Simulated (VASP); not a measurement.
Wanted: the native input for a VASP 6.6.1 run.

```
Task                   : relaxation of cell and atoms
Functional             : PBEsol
Potentials or basis    : VASP PAW PBE potentials, release 64 (Te, Pd)
Cutoff                 : 600 eV
k mesh                 : 12 × 12 × 7
Occupations            : methfessel-paxton, width 0.1 eV
Spin                   : no spin polarisation
Further INCAR settings : ALGO = Normal; EDIFF = 1e-07; IBRION = 2; EDIFFG = -0.005; NSW = 90; ISIF = 3
```

The structure of Te2Pd (Merenskyite) lies in POSCAR:

```
Te2Pd                                   
1.0
    4.0409685036     -0.0000000000     -0.0000000000
   -2.0204842518      3.4995813800     -0.0000000000
   -0.0000000000     -0.0000000000      5.0636949693
  Te              Pd            
     2     1
Direct
     0.3333333332999970    0.6666666667000030    0.2672248580281923
     0.6666666667000030    0.3333333332999970    0.7327751419718077
     0.0000000000000000    0.0000000000000000    0.0000000000000000
```

The input as run:

INCAR

```
SYSTEM = Te2Pd
PREC     = Accurate       ! precision mode
ENCUT    = 600            ! plane-wave cutoff, eV
EDIFF    = 1E-7           ! SCF threshold, eV
ISMEAR   = 1              ! smearing method
SIGMA    = 0.1            ! smearing width, eV
LREAL    = .False.        ! projectors in reciprocal space
LASPH    = .True.         ! aspherical terms in the spheres
NELM     = 80             ! most SCF steps
ALGO     = Normal         ! electronic algorithm
ISIF     = 3              ! what is computed and relaxed
LWAVE    = .False.        ! write WAVECAR
LCHARG   = .False.        ! write CHGCAR
GGA      = PS             ! functional
IBRION   = 2              ! ionic algorithm
NSW      = 90             ! ionic steps
EDIFFG   = -0.005         ! ionic threshold
```

KPOINTS

```
regular mesh
0
Gamma
  12 12 7
  0 0 0
```

Potentials or basis: VASP PAW PBE potentials, release 64 (Te, Pd).

Command:

```bash
$ cat potpaw_PBE.64/Te/POTCAR potpaw_PBE.64/Pd/POTCAR > POTCAR
$ mpirun -np 1 vasp_std > vasp.out
```

It gave:

```json
{
 "Energy gained by relaxing": "0.0 meV/atom",
 "Ionic steps": "2",
 "Pressure after relaxing": "0.0 GPa",
 "Largest force after relaxing": "0.003 eV/Å",
 "Band gap on the k mesh": "none (metal or under the smearing width)"
}
```

Caveat: the PAW data sets were made with another functional, which shifts forces and pressure a little.

Run time: 93 s on 1 thread of AMD EPYC 9R45 (Zen 5), on a shared host, peak memory 0.27 GiB.
